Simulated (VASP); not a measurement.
Runs of VASP 6.6.1 on InBi. Symmetry: F-43m, No. 216, cubic system. The conventional cell has a = 6.767 Å, b = 6.767 Å, c = 6.767 Å, α = 90.00°, β = 90.00°, γ = 90.00°. Around In (site symmetry -43m) lie 4 Bi at 2.93 Å. Around Bi (site symmetry -43m) lie 4 In at 2.93 Å. Measurements of this composition are mostly on another form, of space group No. 129.

```csv
level,potentials or basis,k mesh,cutoff (eV),gap on the mesh (eV),pressure (GPa)
PBEsol,"VASP PAW PBE potentials, release 64 (In_d, Bi_d)",9 × 9 × 9,600,none,-0.7
PBEsol,"VASP PAW PBE potentials, release 64 (In_d, Bi_d)",9 × 9 × 9,700,none,-0.7
r2SCAN,"VASP PAW PBE potentials, release 64 (In_d, Bi_d)",9 × 9 × 9,520,none,-0.2
PBEsol,"VASP PAW PBE potentials, release 64 (In_d, Bi_d)",12 × 12 × 12,520,none,-0.7
PBEsol,"VASP PAW PBE potentials, release 64 (In, Bi)",9 × 9 × 9,500,none,(a)
```

Alike in all rows: task electric field gradients; no spin polarisation; cell as given; smearing fermi-dirac 0.05 eV.

**Question.** Fill in the values left out.

**Answer.** (a) -0.6.

Caveats: the PAW data sets were made with another functional, which shifts forces and pressure a little; spin-orbit coupling is left out, which moves the levels of the heavy elements.

A k mesh can miss the band edges, and the runs leave out spin-orbit coupling on Bi, In.

A gap of «none» marks a metal or a gap under the smearing width.

The runs don't all hold the same shells in valence.

Time and hardware: 5 timed runs behind this (inputs of 2 atoms) took 15 s to 4.7 min of wall time each (median 48 s), on one MPI rank of AMD EPYC 9R45 (Zen 5). Launch command: `mpirun -np 1 vasp_std > vasp.out`. The hosts were shared, so the times are rough.
